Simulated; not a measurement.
Working through a conversion between chain and input file of Li2CaMn2N2, space group P4/mbm

Computed with the Python package of the program (0.2.0).

The script reads `input.yaml`:
```yaml
crystal:
  lattice:
    - [7.048411, 0.0, 0.0]
    - [0.0, 7.048411, 0.0]
    - [0.0, 0.0, 3.744287]
  atoms:
    - { symbol: Li, position: [0.115836, 0.615836, 0.0] }
    - { symbol: Li, position: [0.884164, 0.384164, 0.0] }
    - { symbol: Li, position: [0.615836, 0.884164, 0.0] }
    - { symbol: Li, position: [0.384164, 0.115836, 0.0] }
    - { symbol: Ca, position: [0.0, 0.0, 0.0] }
    - { symbol: Ca, position: [0.5, 0.5, 0.0] }
    - { symbol: Mn, position: [0.675057, 0.175057, 0.5], spin: 4.0 }
    - { symbol: Mn, position: [0.324943, 0.824943, 0.5], spin: 4.0 }
    - { symbol: Mn, position: [0.175057, 0.324943, 0.5], spin: 4.0 }
    - { symbol: Mn, position: [0.824943, 0.675057, 0.5], spin: 4.0 }
    - { symbol: "N", position: [0.676467, 0.176467, 0.0] }
    - { symbol: "N", position: [0.323533, 0.823533, 0.0] }
    - { symbol: "N", position: [0.176467, 0.323533, 0.0] }
    - { symbol: "N", position: [0.823533, 0.676467, 0.0] }
magnetization:
  spin_polarized: true
kpoints:
  mp_grid: { kspacing: 0.3 }
hamiltonian:
  xc: pbesol
scf:
  occupations: { method: cold, width: 0.1 }
basis:
  ecutwfc: "35 Ry"
output:
  forces: true
  stress: true
total_charge: -1
md:
  timestep: 1.0
  n_steps: 500
  ensemble: nvt_langevin
  temperature: 300.0
```

At the Python prompt:
```pycon
>>> import dft as az
>>> calc = az.Calculation.from_yaml("input.yaml")
>>> print(calc.to_python())
(
    az.Lattice.of(((7.048411, 0.0, 0.0), (0.0, 7.048411, 0.0), (0.0, 0.0, 3.744287)))
    .atom("Li", (0.115836, 0.615836, 0.0))
    .atom("Li", (0.884164, 0.384164, 0.0))
    .atom("Li", (0.615836, 0.884164, 0.0))
    .atom("Li", (0.384164, 0.115836, 0.0))
    .atom("Ca", (0.0, 0.0, 0.0))
    .atom("Ca", (0.5, 0.5, 0.0))
    .atom("Mn", (0.675057, 0.175057, 0.5), moment=4.0)
    .atom("Mn", (0.324943, 0.824943, 0.5), moment=4.0)
    .atom("Mn", (0.175057, 0.324943, 0.5), moment=4.0)
    .atom("Mn", (0.824943, 0.675057, 0.5), moment=4.0)
    .atom("N", (0.676467, 0.176467, 0.0))
    .atom("N", (0.323533, 0.823533, 0.0))
    .atom("N", (0.176467, 0.323533, 0.0))
    .atom("N", (0.823533, 0.676467, 0.0))
    .calculation()
    .basis(cutoff=476.19925930478996)
    .kpoints(spacing=0.3)
    .functional("pbesol")
    .spin("collinear")
    .charge(-1.0)
    .occupations(method="cold", width=0.1)
    .md(timestep=1.0, steps=500, ensemble="nvt_langevin", temperature=300.0)
    .forces()
    .stress()
)
```

The input is only written out: it wasn't run, and its settings aren't tested. The structure comes from a database and needn't be a stable phase.

Cost: the run behind this (14 atoms in its input) took 0.5 s of wall time on one thread of Arm Neoverse V1. The host was shared, so the time is rough. The program was a development build.
